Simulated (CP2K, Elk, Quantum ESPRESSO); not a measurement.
**Fitting the LDA energy curve of GaN**

It takes space group F-43m (No. 216, cubic). Conventional cell: a = 4.507 Å, b = 4.507 Å, c = 4.507 Å, α = 90.00°, β = 90.00°, γ = 90.00°. Around Ga (site symmetry -43m) lie 4 N at 1.95 Å. N (site symmetry -43m) is surrounded by 4 Ga at 1.95 Å.

The cell is a database's computed one, not the measured one.

The cell was scaled at fixed shape and fractions and run with CP2K, GTH_POTENTIALS Ga GTH-PADE-q13, N GTH-PADE-q5; TZVP-MOLOPT-PBE-GTH basis; LDA, k mesh 10 × 10 × 10 on the cell of 2 atoms, fermi-dirac occupations of 0.1 eV, no spin polarisation, no spin-orbit coupling. Energies are those that the program minimises, any entropy of the smearing included.

```tsv
V (Å³/atom)	energy over the lowest row (meV/atom)
10.7572	11.41
10.9861	?
11.2150	0.00
11.4439	3.30
11.6728	11.79
11.9016	24.91
12.1305	42.18
```

**Question.** Fit the third-order Birch-Murnaghan form, give V0, B0 and B′, and predict the energy left open.

**Answer.** With y = (V0/V)^(2/3), E = E0 + (9 V0 B0/16) [(y - 1)³ B′ + (y - 1)² (6 - 4y)]. Least squares through the rows shown give V0 = 11.1944 Å³/atom, E0 = -0.03 meV, B0 = 199.7 GPa (1 eV/Å³ = 160.218 GPa) and B′ = 4.42, with a largest miss of 0.02 meV. At V = 10.9861 the form with these constants gives 2.47 meV; the run gave 2.48 meV an atom. Other set-ups at this level, from all their volumes (Å³/atom, GPa): Elk, all-electron APW+lo, large basis: V0 11.078, B0 201.7; Quantum ESPRESSO, PseudoDojo 0.4.1 SR LDA standard: V0 11.038, B0 202.8.

The fit places the LDA minimum at 11.1944 Å³/atom, below the 11.4439 Å³/atom of the database cell. This contraction is in line with the usual overbinding of LDA, which also tends to make a solid too stiff. The large bulk modulus reflects short, strong, polar sp³ bonds: nitrogen's compact 2p shell, with no p core beneath it, allows close approach to gallium and a steep energy rise when the bonds are strained. The positive B′ expresses the asymmetry of the well, as overlap repulsion grows faster under compression than bonding weakens on expansion.

The omitted energy is reproduced closely, but it lies between fitted volumes, so it tests the smoothness of the curve rather than its extrapolation to high pressure. The other two set-ups give smaller volumes and slightly higher moduli, the expected pairing for a shorter bond; the offset probably comes from the local basis or the pseudopotentials. A curve for the cubic polytype alone cannot show its metastability against wurtzite.

Wall-clock times with 2 atoms in the input: LDA equation of state in Quantum ESPRESSO, 2.3 min on one thread of Arm Neoverse V1. The times give a sense of scale. The hosts were shared, so the times are rough. The version of Quantum ESPRESSO was 7.5.
